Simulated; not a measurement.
## KMo3S3, one structure, two calculations

Cell: a computed structure from the Materials Project (it need not be an observed phase), atoms as given.

```cif
data_KMo3S3
_symmetry_space_group_name_H-M 'P6_3/m'
_symmetry_Int_Tables_number 176
_cell_length_a 8.8591
_cell_length_b 8.8591
_cell_length_c 4.4226
_cell_angle_alpha 90.000
_cell_angle_beta 90.000
_cell_angle_gamma 120.000
loop_
_atom_site_label
_atom_site_type_symbol
_atom_site_symmetry_multiplicity
_atom_site_Wyckoff_symbol
_atom_site_fract_x
_atom_site_fract_y
_atom_site_fract_z
K K 2 d 0.3333 0.6667 0.7500
Mo Mo 6 h 0.0325 0.8468 0.7500
S S 6 h 0.3523 0.0640 0.7500
```

One atom of each set is listed.

First run. Level of theory: DFT, PBE, plane waves and PAW, scalar-relativistic, 420 eV cutoff, Γ-centred 5×5×8 k-points, Fermi–Dirac smearing 0.05 eV.

```
site  V_zz (10²¹ V/m²)     η
   K              0.68  0.00
  Mo              6.65  0.82
   S             -2.99  0.03
```

Second run. The same atoms and settings, except that the functional is LDA.

(1) What does the second run give?

Answers

(1) 

| site | V_zz | η | change of V_zz |
| --- | --- | --- | --- |
| K | 0.62 | 0.00 | -0.06 |
| Mo | 6.40 | 0.88 | -0.25 |
| S | -2.92 | 0.09 | +0.07 |

The largest change of V_zz is on Mo, from 6.65 to 6.40. In per cent, |V_zz| changes by -4 on Mo, -2 on S (all sites that start above 2).

With no gap above 0.1 eV, as in a metal, the gradients can converge slowly in k. Without spin–orbit coupling (the program notes it for Mo) the gradients can shift by some per cent, and by up to a factor of two, as the program warns.
For the first run: The largest force is 0.4 eV/Å, so the atoms aren't at the calculated equilibrium and relaxing them would move these values.
For the second run: At this cell the principal stresses reach 5 GPa in size with LDA, which can matter for small gradients. The largest force is 0.6 eV/Å, so the atoms aren't at the calculated equilibrium and relaxing them would move these values.

Time and hardware: of two timed runs behind this (inputs of 14 atoms), the shorter took 57 s of wall time and the longer 60 s, on one thread of Arm Neoverse V2. Launch command: `dft run input.yaml --threads 1 --pin off --max-ram 2560MiB --backend cpu --events-out ev --progress --plain --runs-dir out`. The hosts were shared with other jobs. The program was a development build.
